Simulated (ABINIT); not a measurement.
# CsH (Fm-3m) in ABINIT: notebook

Runs on CsH. Level: LDA. Tasks: chemical shielding, positron lifetime, phonons and Raman activities, dielectric tensor, phonons, phonons at a zone-boundary q.

Program: ABINIT 10.8.3 (patched build). These are calculated values, not measurements. Logs are shortened: lines on timing, memory, paths and dates and some standing lists are left out, and cuts for length are marked. The log counts tension as positive stress, the text compression.

## Step 1: The crystal as given

Symmetry: Fm-3m, No. 225, cubic system. The conventional cell has a = 6.376 Å, b = 6.376 Å, c = 6.376 Å, α = 90.00°, β = 90.00°, γ = 90.00°. Around Cs (site symmetry m-3m) lie 6 H at 3.19 Å. Around H (site symmetry m-3m) lie 6 Cs at 3.19 Å.

## Step 2: Chemical shielding, LDA

run.abi reads:

```
ndtset 2

pp_dirpath "./"
pseudos "Cs.LDA_PW-JTH.xml, H.LDA_PW-JTH.xml"

acell 3*1.0
rprim
     0.0000000000     6.0244468853     6.0244468853
     6.0244468853     0.0000000000     6.0244468853
     6.0244468853     6.0244468853     0.0000000000
ntypat 2
znucl 55 1
natom 2
typat 1 2
xred
            0.0            0.0            0.0
            1/2            1/2            1/2

ecut 20.0
pawecutdg 40.0

kptopt 3
ngkpt 4 4 4
nshiftk 4
shiftk
     0.5000000000     0.5000000000     0.5000000000
     0.5000000000     0.0000000000     0.0000000000
     0.0000000000     0.5000000000     0.0000000000
     0.0000000000     0.0000000000     0.5000000000
istwfk *1

ixc 7

nband 5
occopt 1

nstep 80
diemac 6.0

prteig 0
prtebands 0
prtden 0
prtpot 0

nsym 1
symmorphi 0
usexcnhat 0
pawcpxocc 2
optforces 0
optstress 0

nucdipmom1
  0.0 0.0 0.0
  1.0 0.0 0.0
tolvrs1 1.0e-11

nucdipmom2
  0.0 0.0 0.0
  1.0 0.0 0.0
getwfk2 1
iscf2 -3
rfddk2 1
rfdir2 1 1 1
nqpt2 1
qpt2 0.0 0.0 0.0
tolwfr2 1.0e-18
orbmag2 2
prtwf2 0
```

Potentials or basis: JTH PAW LDA v2.0.

On the command line:

```
abinit run.abi > log 2>&1
```

run.abo:

```text
.Version 10.8.3 of ABINIT
 DATASET    1 : space group P1 (#  1); Bravais aP (primitive triclinic)
================================================================================
 Values of the parameters that define the memory need for DATASET  1.
     intxc =       0    ionmov =       0      iscf =      17    lmnmax =      18
     lnmax =       6     mgfft =      36  mpssoang =       3    mqgrid =    3001
     natom =       2  nloc_mem =       2    nspden =       1   nspinor =       1
    nsppol =       1      nsym =       1    n1xccc =       1    ntypat =       2
    occopt =       1   xclevel =       1
       mpw =        1880          nfft =       46656          nkpt =         256
 PAW method is used; the additional fine FFT grid is defined by:
   mgfftf=        50    nfftf =    125000
================================================================================
================================================================================

 DATASET    2 : space group P1 (#  1); Bravais aP (primitive triclinic)
================================================================================
 Values of the parameters that define the memory need for DATASET  2 (RF).
     intxc =       0      iscf =      -3    lmnmax =      18     lnmax =       6
     mgfft =      36  mpssoang =       3    mqgrid =    3001     natom =       2
  nloc_mem =       2    nspden =       1   nspinor =       1    nsppol =       1
      nsym =       1    n1xccc =       1    ntypat =       2    occopt =       1
   xclevel =       1
      nfft =       46656          nkpt =         256
================================================================================
================================================================================

--------------------------------------------------------------------------------
------------- Echo of variables that govern the present computation ------------
--------------------------------------------------------------------------------
 -outvars: echo values of preprocessed input variables --------
            acell      1.0000000000E+00  1.0000000000E+00  1.0000000000E+00 Bohr
              amu      1.32905430E+02  1.00794000E+00
           diemac      6.00000000E+00
             ecut      2.00000000E+01 Hartree
           getwfk1          0
           getwfk2          1
             iscf1         17
             iscf2         -3
              ixc           7
           jdtset        1    2
                       outvar_i_n : Printing only first  50 k-points.
           kptopt           3
         kptrlatt        4   -4    4     -4    4    4     -4   -4    4
          kptrlen      4.81955751E+01
            natom           2
            nband           5
           ndtset           2
            ngfft          36      36      36
          ngfftdg          50      50      50
             nkpt         256
             nqpt1          0
             nqpt2          1
            nstep          80
             nsym           1
           ntypat           2
        nucdipmom      0.0000000000E+00  0.0000000000E+00  0.0000000000E+00
                       1.0000000000E+00  0.0000000000E+00  0.0000000000E+00
        optdriver1          0
        optdriver2          1
        optforces           0
        optstress           0
           orbmag1          0
           orbmag2          2
        pawcpxocc           2
        pawecutdg      4.00000000E+01 Hartree
           prtden           0
        prtebands           0
           prteig           0
            prtwf1          1
            prtwf2          0
            rfddk1          0
            rfddk2          1
            rprim      0.0000000000E+00  6.0244468853E+00  6.0244468853E+00
                       6.0244468853E+00  0.0000000000E+00  6.0244468853E+00
                       6.0244468853E+00  6.0244468853E+00  0.0000000000E+00
           shiftk      5.00000000E-01  5.00000000E-01  5.00000000E-01
          spgroup           1
        symmorphi           0
           tolvrs1     1.00000000E-11
           tolvrs2     0.00000000E+00
           tolwfr1     0.00000000E+00
           tolwfr2     1.00000000E-18
            typat      1  2
        usexcnhat           0
           useylm           1
                       outvars : Printing only first  50 k-points.
           xangst      0.0000000000E+00  0.0000000000E+00  0.0000000000E+00
                       3.1879999978E+00  3.1879999978E+00  3.1879999978E+00
            xcart      0.0000000000E+00  0.0000000000E+00  0.0000000000E+00
                       6.0244468853E+00  6.0244468853E+00  6.0244468853E+00
             xred      0.0000000000E+00  0.0000000000E+00  0.0000000000E+00
[... 138 lines left out ...]
kinetic             :  5.77859752368125E+00
hartree             :  3.20849744754271E+00
xc                  : -1.25619360624101E+01
Ewald energy        : -1.64153610089007E+01
psp_core            :  1.23032818656348E+00
local_psp           : -1.00649171247486E+01
PAW spherical_terms :  7.65503085195747E+00
nucl. magn. dipoles : -1.29106500673675E-11
total_energy        : -2.11697601863274E+01
total_energy_eV     : -5.76058521164945E+02
...

--- !EnergyTermsDC
iteration_state     : {dtset: 1, }
comment             : '"Double-counting" decomposition of free energy'
band_energy         : -3.53099326220620E+00
Ewald energy        : -1.64153610089007E+01
psp_core            :  1.23032818656348E+00
xc_dc               : -1.02207931483360E+01
PAW spherical_terms :  7.76705873775526E+00
total_energy_dc     : -2.11697604951241E+01
total_energy_dc_eV  : -5.76058529567733E+02
...

--- !EnergyTermsWithPAWCore
iteration_state     : {dtset: 1, }
comment             : 'Components of total free energy, including PAW core contributions'
Total energy        : -7.78145637123559E+03
Total energy DC     : -7.78145637154439E+03
Total energy (eV)   : -2.11744214873941E+05
Total energy DC (eV): -2.11744214882344E+05
...

================================================================================
== DATASET  2 ==================================================================

--- !DatasetInfo
iteration_state: {dtset: 2, }
dimensions: {natom: 2, nkpt: 256, mband: 5, nsppol: 1, nspinor: 1, nspden: 1, mpw: 1880, }
cutoff_energies: {ecut:  20.0, pawecutdg:  40.0, }
electrons: {nelect:   1.00000000E+01, charge:   0.00000000E+00, occopt:   1.00000000E+00, tsmear:   1.00000000E-02, }
meta: {optdriver: 1, rfddk: 1, }
...

 mkfilename : getwfk/=0, take file _WFK from output of DATASET   1.

 Exchange-correlation functional for the present dataset will be:
  LDA: Perdew-Wang 92 LSD fit to Ceperley-Alder data - ixc=7
  J.P.Perdew and Y.Wang, PRB 45, 13244 (1992)

 Real(R)+Recip(G) space primitive vectors, cartesian coordinates (Bohr,Bohr^-1):
 R(1)=  0.0000000  6.0244469  6.0244469  G(1)= -0.0829952  0.0829952  0.0829952
 R(2)=  6.0244469  0.0000000  6.0244469  G(2)=  0.0829952 -0.0829952  0.0829952
 R(3)=  6.0244469  6.0244469  0.0000000  G(3)=  0.0829952  0.0829952 -0.0829952
 Unit cell volume ucvol=  4.3730207E+02 bohr^3
 Angles (23,13,12)=  6.00000000E+01  6.00000000E+01  6.00000000E+01 degrees
 setup1 : take into account q-point for computing boxcut.

 Coarse grid specifications (used for wave-functions):

 getcut: wavevector=  0.0000  0.0000  0.0000  ngfft=  36  36  36
         ecut(hartree)=     20.000   => boxcut(ratio)=   2.09889

 Fine grid specifications (used for densities):

 getcut: wavevector=  0.0000  0.0000  0.0000  ngfft=  50  50  50
         ecut(hartree)=     40.000   => boxcut(ratio)=   2.06213

--- Pseudopotential description ------------------------------------------------
- pspini: atom type   1  psp file is ./Cs.LDA_PW-JTH.xml
 Pseudopotential format is: paw10
 basis_size (lnmax)=  6 (lmn_size= 18), orbitals=   0   0   1   1   2   2
 Spheres core radius: rc_sph= 2.20660278
 Shapefunction is SIN type: shapef(r)=[sin(pi*r/rshp)/(pi*r/rshp)]**2
 Radius for shape functions =  2.00394208
 Compensation charge density is not taken into account in XC energy/potential

- pspini: atom type   2  psp file is ./H.LDA_PW-JTH.xml
 Pseudopotential format is: paw10
 basis_size (lnmax)=  3 (lmn_size=  5), orbitals=   0   0   1
 Spheres core radius: rc_sph= 0.99495033
 Shapefunction is SIN type: shapef(r)=[sin(pi*r/rshp)/(pi*r/rshp)]**2
 Radius for shape functions =  0.79672474
 Compensation charge density is not taken into account in XC energy/potential

--------------------------------------------------------------------------------

 ==>  initialize data related to q vector <==

 The list of irreducible perturbations for this q vector is:
    1)    idir= 1    ipert=   3
    2)    idir= 2    ipert=   3
    3)    idir= 3    ipert=   3

================================================================================
[... 133 lines left out ...]
 2DEtotal=   -0.9657993940E+01 Ha. Also 2DEtotal=   -0.262807403475E+03 eV
    (  non-var. 2DEtotal :   -9.6579939407E+00 Ha)

====================================================

 Orbital magnetic moment computed with DFPT derivative wavefunctions

 Orbital magnetic moment, Cartesian directions :
 -1.81366606E-05 -3.33552972E-11 -4.58364031E-10

 Chern vector, Cartesian directions :
 -4.50479937E-09 -1.95953382E-12  5.54195293E-12

 Orbital magnetic moment, term-by-term breakdown :
     rho(1) CC :  -1.76334210E-05  3.31950053E-11 -4.31368417E-10
    rho(1) VV1 :   3.28205219E-08  2.85332734E-12 -8.93732178E-13
    rho(1) VV2 :   3.73204492E-09  1.62408776E-12  1.73722096E-12
     rho(0) NL :   4.23632282E-07 -6.00956419E-11 -8.21891205E-12
   <L_R> terms :  -1.52055943E-10 -1.09320757E-11 -1.96201898E-11
 <A0.An> terms :  -9.63272386E-07  3.73766501E-20 -7.73280831E-20
    Lamb terms :   0.00000000E+00  0.00000000E+00  0.00000000E+00
 Chern vector, term-by-term breakdown :
  Ch CC :  -4.61858427E-09 -1.93879193E-12  5.53166161E-12
 Ch vv1 :   1.13784893E-10 -2.07418940E-14  1.02913165E-14
 Ch vv2 :  -1.40896970E-22 -5.24927856E-23  1.07030098E-22

====================================================

================================================================================

 ---- first-order wavefunction calculations are completed ----

 respfn : d/dk was computed, but no 2DTE, so no DDB output.

== END DATASET(S) ==============================================================
================================================================================

 -outvars: echo values of variables after computation  --------
            acell      1.0000000000E+00  1.0000000000E+00  1.0000000000E+00 Bohr
           etotal1    -2.1169760495E+01
           etotal2    -9.6579939405E+00
            fcart1     9.9999999999E+99  9.9999999999E+99  9.9999999999E+99
                       9.9999999999E+99  9.9999999999E+99  9.9999999999E+99
            rprim      0.0000000000E+00  6.0244468853E+00  6.0244468853E+00
                       6.0244468853E+00  0.0000000000E+00  6.0244468853E+00
                       6.0244468853E+00  6.0244468853E+00  0.0000000000E+00
           strten1     9.9999999999E+99  9.9999999999E+99  9.9999999999E+99
                       9.9999999999E+99  9.9999999999E+99  9.9999999999E+99
           xangst      0.0000000000E+00  0.0000000000E+00  0.0000000000E+00
                       3.1879999978E+00  3.1879999978E+00  3.1879999978E+00
             xred      0.0000000000E+00  0.0000000000E+00  0.0000000000E+00
                       5.0000000000E-01  5.0000000000E-01  5.0000000000E-01
 Calculation completed.
```

It took 11 min on 1 thread of Arm Neoverse V1, shared host; peak memory 0.6 GiB.

Results:

* Free energy: -576.0585 eV
* Isotropic shielding: 18 ppm

Caveat: the shape-dependent bulk susceptibility term is left out. Spin-orbit coupling is left out, which matters for the levels of Cs.

## Step 3: Positron lifetime, LDA

run.abi reads:

```
# Datasets
ndtset 2

# Pseudopotentials
pp_dirpath "./"
pseudos "Cs.LDA_PW-JTH.xml, H.LDA_PW-JTH.xml"

# Structure
acell 4.5085128368 4.5085128368 4.5085128368 Angstrom
rprim
     0.0000000000     0.7071067812     0.7071067812
     0.7071067812     0.0000000000     0.7071067812
     0.7071067812     0.7071067812     0.0000000000
ntypat 2
znucl 55 1
natom 2
typat 1 2
xred
            0.0            0.0            0.0
            1/2            1/2            1/2

# Plane-wave basis
ecut 20.0
pawecutdg 40.0

# Exchange and correlation
ixc 7

# SCF cycle
nstep 80

# Output
iomode 3
prteig 0
prtebands 0
prtwf 0

# Dataset 1: electrons
kptopt1 1
ngkpt1 5 5 5
nshiftk1 1
shiftk1 0.0 0.0 0.0
nband1 9
occopt1 3
tsmear1 0.00183747
tolvrs1 1.0e-10
prtden1 1

# Dataset 2: positron in the electrons' density
positron2 1
ixcpositron2 3
getden2 1
kptopt2 0
nkpt2 1
kpt2 0.0 0.0 0.0
nband2 1
occopt2 2
occ2 1.0
posocc2 1.0
toldfe2 1.0e-7
nline2 10
nnsclo2 2
optforces2 0
optstress2 0
prtden2 0
```

Potentials or basis: JTH PAW LDA v2.0.

On the command line:

```
abinit run.abi > log 2>&1
```

run.abo:

```text
.Version 10.8.3 of ABINIT
 DATASET    1 : space group Fm -3 m (#225); Bravais cF (face-center cubic)
================================================================================
 Values of the parameters that define the memory need for DATASET  1.
     intxc =       0    ionmov =       0      iscf =      17    lmnmax =      18
     lnmax =       6     mgfft =      36  mpssoang =       3    mqgrid =    3001
     natom =       2  nloc_mem =       2    nspden =       1   nspinor =       1
    nsppol =       1      nsym =      48    n1xccc =       1    ntypat =       2
    occopt =       3   xclevel =       1
       mpw =        1877          nfft =       46656          nkpt =          10
 PAW method is used; the additional fine FFT grid is defined by:
   mgfftf=        50    nfftf =    125000
================================================================================
================================================================================

 DATASET    2 : space group Fm -3 m (#225); Bravais cF (face-center cubic)
================================================================================
 Values of the parameters that define the memory need for DATASET  2.
     intxc =       0    ionmov =       0      iscf =      17    lmnmax =      18
     lnmax =       6     mgfft =      36  mpssoang =       3    mqgrid =    3001
     natom =       2  nloc_mem =       2    nspden =       1   nspinor =       1
    nsppol =       1      nsym =      48    n1xccc =       1    ntypat =       2
    occopt =       2   xclevel =       1
       mpw =         947          nfft =       46656          nkpt =           1
 PAW method is used; the additional fine FFT grid is defined by:
   mgfftf=        50    nfftf =    125000
================================================================================
================================================================================

--------------------------------------------------------------------------------
------------- Echo of variables that govern the present computation ------------
--------------------------------------------------------------------------------
 -outvars: echo values of preprocessed input variables --------
            acell      8.5198544967E+00  8.5198544967E+00  8.5198544967E+00 Bohr
              amu      1.32905430E+02  1.00794000E+00
             ecut      2.00000000E+01 Hartree
           getden1          0
           getden2          1
              ixc           7
      ixcpositron1          1
      ixcpositron2          3
           jdtset        1    2
           kptopt1          1
           kptopt2          0
[... 432 lines left out ...]
 rms dE/dt=  0.0000E+00; max dE/dt=  0.0000E+00; dE/dt below (all hartree)
    1       0.000000000000      0.000000000000      0.000000000000
    2       0.000000000000      0.000000000000      0.000000000000

 cartesian coordinates (angstrom) at end:
    1      0.00000000000000     0.00000000000000     0.00000000000000
    2      3.18800000002853     3.18800000002853     3.18800000002853
 length scales=  8.519854496692  8.519854496692  8.519854496692 bohr
              =  4.508512836800  4.508512836800  4.508512836800 angstroms
 Fermi (or HOMO) energy (hartree) =  -0.27995   Average Vxc (hartree)=  -0.24509
 Eigenvalues (hartree) for nkpt=   1  k points:
 kpt#   1, nband=  1, wtk=  1.00000, kpt=  0.0000  0.0000  0.0000 (reduced coord)
  -0.27995

--- !EnergyTerms
iteration_state     : {dtset: 2, }
comment             : Components of total free energy in Hartree
kinetic             :  4.45576260273726E-02
local_psp           : -2.57385212330867E-01
PAW spherical_terms :  4.41687797544492E-04
positronic          : -2.12385898505949E-01
electronic          : -2.11697622644796E+01
electron_positron_interaction: -6.75519860927177E-02
total_energy        : -2.14497001490783E+01
total_energy_eV     : -5.83676075617045E+02
...

--- !EnergyTermsDC
iteration_state     : {dtset: 2, }
comment             : '"Double-counting" decomposition of free energy'
band_energy         : -2.79947612161224E-01
PAW spherical_terms :  0.00000000000000E+00
electron_positron_dc:  6.75523710499282E-02
positronic          : -2.12395241111294E-01
electronic          : -2.11697622644796E+01
electron_positron_interaction: -6.75519860927177E-02
total_energy_dc     : -2.14497094916836E+01
total_energy_dc_eV  : -5.83676329842288E+02
...

== END DATASET(S) ==============================================================
================================================================================

 -outvars: echo values of variables after computation  --------
            acell      8.5198544967E+00  8.5198544967E+00  8.5198544967E+00 Bohr
           etotal1    -2.1169762264E+01
           etotal2    -2.1449709492E+01
            fcart1    -0.0000000000E+00 -0.0000000000E+00 -0.0000000000E+00
                      -0.0000000000E+00 -0.0000000000E+00 -0.0000000000E+00
            fcart2     9.9999999999E+99  9.9999999999E+99  9.9999999999E+99
                       9.9999999999E+99  9.9999999999E+99  9.9999999999E+99
            rprim      0.0000000000E+00  7.0710678120E-01  7.0710678120E-01
                       7.0710678120E-01  0.0000000000E+00  7.0710678120E-01
                       7.0710678120E-01  7.0710678120E-01  0.0000000000E+00
           strten1     4.8729251530E-05  4.8729251530E-05  4.8729251530E-05
                       0.0000000000E+00  0.0000000000E+00  0.0000000000E+00
           strten2     9.9999999999E+99  9.9999999999E+99  9.9999999999E+99
                       9.9999999999E+99  9.9999999999E+99  9.9999999999E+99
           xangst      0.0000000000E+00  0.0000000000E+00  0.0000000000E+00
                       3.1880000000E+00  3.1880000000E+00  3.1880000000E+00
             xred      0.0000000000E+00  0.0000000000E+00  0.0000000000E+00
                       5.0000000000E-01  5.0000000000E-01  5.0000000000E-01
 Calculation completed.
```

Wall time 7.1 s (1 thread of Arm Neoverse V1, shared host); peak memory 0.1 GiB.

What came out:

```
Free energy                                               : -576.0586 eV
Band gap on the k mesh                                    : 2.47 eV, direct
Positron lifetime, one positron a cell                    : 396 ps
Positron lifetime, core in the independent-particle model : 318 ps
Positron lifetime                                         : 321 ps
```

Caveat: the PAW basis is incomplete for the positron; spin-orbit coupling is left out, which moves the levels of the heavy elements; an odd mesh through Γ misses points on the zone boundary, where band edges often lie.

(Part 1 of 3 ends here.)
